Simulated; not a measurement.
## Mo2N under changes of volume

One of the cells (11.990 Å³/atom); the others are scaled copies at fixed shape and fractional positions:

```
CELL_PARAMETERS angstrom
1.44078 0.83184 5.00210
-1.44078 0.83184 5.00210
0.00000 -1.66367 5.00210
ATOMIC_POSITIONS crystal
Mo 0.75711 0.75711 0.75711
Mo 0.24289 0.24289 0.24289
N 0.00000 0.00000 0.00000
```

The cell comes from a database or a generator and needn't be the stable form of this composition.

- Program: an electronic-structure code
- Functional: r2SCAN
- Potentials or basis: all-electron LAPW, scalar-relativistic
- Cutoff: 311 eV (chosen from the basis error)
- Basis error allowed: 0.002 eV/atom
- k mesh: 11 × 11 × 11
- Occupations: fermi-dirac, width 0.05 eV
- Spin: no spin polarisation

```csv
volume (Å³/atom),energy over the lowest point (meV/atom),pressure (GPa),largest force (eV/Å)
11.271,44.42,22.1,0.351
11.510,17.92,13.5,0.225
11.750,3.51,5.9,0.110
11.990,0.00,-1.0,0.006
12.230,?,?,?
12.470,21.26,-12.7,0.174
12.709,44.14,-17.7,0.252
```

Q: What does the run at 12.230 Å³/atom give?

A: Energy over the lowest point 6.25 meV/atom; pressure -7.2 GPa; largest force 0.089 eV/Å.

Worked out: A Birch-Murnaghan fit of order 3 (a polynomial in V^(-2/3)) to the other rows has its minimum at 11.95 Å³/atom with B0 = V·E''(V) = 331 GPa and B' = 4.4 at fixed shape and positions, which overstates the stiffness. It gives 6.23 meV/atom at 12.230 Å³/atom, against the run's 6.25, and -dE/dV = -7.2 GPa, against -7.2.

Energies are extrapolated to zero smearing.

Run times: 7 timed runs behind this (r2SCAN single point; inputs of 3 atoms) took 39 to 41 s of wall time each (median 40 s), on 2 threads of Arm Neoverse V2. Launch command: `dft run input.yaml --threads 2 --pin off --max-ram 8192MiB --backend cpu --events-out ev --progress --plain --runs-dir out`. The hosts were shared with other jobs. The program was a development build.
